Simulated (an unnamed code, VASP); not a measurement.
**One calculation of ScHO2, two programs**

File INCAR:

```
PREC = Accurate
ENCUT = 520
EDIFF = 1E-7
ISMEAR = 0
SIGMA = 0.05
LREAL = False
LASPH = True
NELM = 100
ALGO = Fast
ISIF = 2
LWAVE = False
LCHARG = False
GGA = PE
IVDW = 12
NBANDS = 20
```

The input KPOINTS:

```
Automatic mesh
0
Gamma
  9 9 9
```

POSCAR

```
ScHO2
1.0
    1.6165890435      0.9333381194      4.5309241552
   -1.6165890435      0.9333381194      4.5309241552
    0.0000000000     -1.8666762389      4.5309241552
Sc H O
1 1 2
Direct
   -0.0803567308     -0.0803567308      0.1607134616
    0.5000000000      0.5000000000      0.5000000000
    0.5897010000      0.5897010000      0.5897010000
    0.4102990000      0.4102990000      0.4102990000
```

Input for the unnamed code:

```yaml
crystal:
  lattice:
    - [1.6165890435, 0.9333381194, 4.5309241552]
    - [-1.6165890435, 0.9333381194, 4.5309241552]
    - [0.0, -1.8666762389, 4.5309241552]
  atoms:
    - { symbol: Sc, position: [-0.0803567308, -0.0803567308, 0.1607134616] }
    - { symbol: H, position: [0.5, 0.5, 0.5] }
    - { symbol: O, position: [0.589701, 0.589701, 0.589701] }
    - { symbol: O, position: [0.410299, 0.410299, 0.410299] }
basis:
  ecutwfc: 420
kpoints:
  mp_grid: { grid: [9, 9, 9] }
hamiltonian:
  xc: pbe
  dispersion: d3bj
scf:
  occupations: { method: gaussian, width: 0.05 }
output:
  forces: true
  stress: true
  eigenvalues: true
```

Alike in both runs: task single point; functional PBE; dispersion D3(BJ); k mesh 9 × 9 × 9; occupations gaussian, width 0.05 eV; no spin polarisation.

|  | VASP | unnamed code |
| --- | --- | --- |
| version | VASP 6.6.1 | unnamed code |
| potentials or method | VASP PAW PBE potentials, release 64 (Sc_sv, H, O) | scalar-relativistic, plane waves, PAW |
| plane-wave cutoff (eV) | 520 | 420 |
| valence electrons in the cell | 24 | 24 |

VASP gave:

```
gap on the k mesh at the Fermi level (eV)       : 5.17
least direct gap on the mesh (eV)               : 5.39
pressure (GPa)                                  : 12.3
largest component of the traceless stress (GPa) : 14.21
rms of the force components (eV/Å)              : 2.120
```

**Question.** Estimate the unnamed code's values.

**Answer.** gap on the k mesh at the Fermi level (eV): 5.19; least direct gap on the mesh (eV): 5.41; pressure (GPa): 11.3; largest component of the traceless stress (GPa): 13.66; rms of the force components (eV/Å): 2.035.

Atom by atom the forces differ by 0.087 eV/Å (rms over components).

Caveats: an odd mesh through Γ misses points on the zone boundary, where band edges often lie; forces of over 1 eV/Å show positions far from the minimum, so gaps and moduli don't describe the material at rest.

Run times:

- unnamed code: 14 s of wall time on 1 thread (processor not recorded), started by `dft run input.yaml --threads 1 --pin off --max-ram 1228MiB --backend cpu --events-out ev --progress --plain --runs-dir out`.

Each run was timed once on a host shared with other jobs, which can slow it. A time includes anything else that the run computed. The unnamed code was a development build.
